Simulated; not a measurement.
Structure relaxation of Y₃In₅

Level of theory: DFT PBE, scalar-relativistic, plane waves, PAW. Cutoff 420 eV, Γ-centred k mesh, Gaussian smearing, no spin polarisation in the final step.

A relaxed cell is given with its space group left out.

```
Y In
1.0
     4.97111   -4.04461    0.00000
     4.97111    4.04461    0.00000
     0.00000    0.00000   10.41036
Y In
6 10
Direct
  0.37878 0.62122 0.25000
  0.62122 0.37878 0.75000
  0.79577 0.79577 0.50000
  0.79577 0.79577 0.00000
  0.20423 0.20423 0.50000
  0.20423 0.20423 0.00000
  0.99366 0.00634 0.25000
  0.00634 0.99366 0.75000
  0.69226 0.30774 0.04479
  0.30774 0.69226 0.95521
  0.69226 0.30774 0.45521
  0.30774 0.69226 0.54479
  0.49278 0.07287 0.25000
  0.07287 0.49278 0.75000
  0.50722 0.92713 0.75000
  0.92713 0.50722 0.25000
```

Formation energies are uncorrected and refer to the elements' standard structures at the same level.

**Question.** What space group does it have?

**Answer.** Cmcm (No. 63). Conventional cell: a = 9.942 Å, b = 8.089 Å, c = 10.410 Å. Around Y on Wyckoff site c (2 atoms of the primitive cell) lie 5 In at 3.12–3.13 Å and 4 In at 3.32–3.44 Å; Y on Wyckoff site e (4 atoms of the primitive cell) has 10 In at 3.20–3.51 Å; In on Wyckoff site c (2 atoms of the primitive cell) has 5 Y at 3.12–3.30 Å, 6 In at 3.15–3.31 Å and 2 In at 3.98 Å; In on Wyckoff site f (4 atoms of the primitive cell) has 2 In at 3.04 Å, 6 Y at 3.12–3.36 Å and 2 In at 3.24–3.25 Å.

**Question.** How far does it lie from the elements in energy?

**Answer.** -0.50 eV/atom.

**Question.** Is it a metal?

**Answer.** Yes, bands cross the Fermi level on the 6×6×4 mesh.

The final run used a 6×6×4 mesh on its 16-atom cell and 0.10 eV smearing. The k mesh leaves about 4 meV/atom of noise in metals.

Cost: 2 runs of about 4.5 core-minutes in all, on Intel Xeon 6975P-C (Granite Rapids) (shared hosts).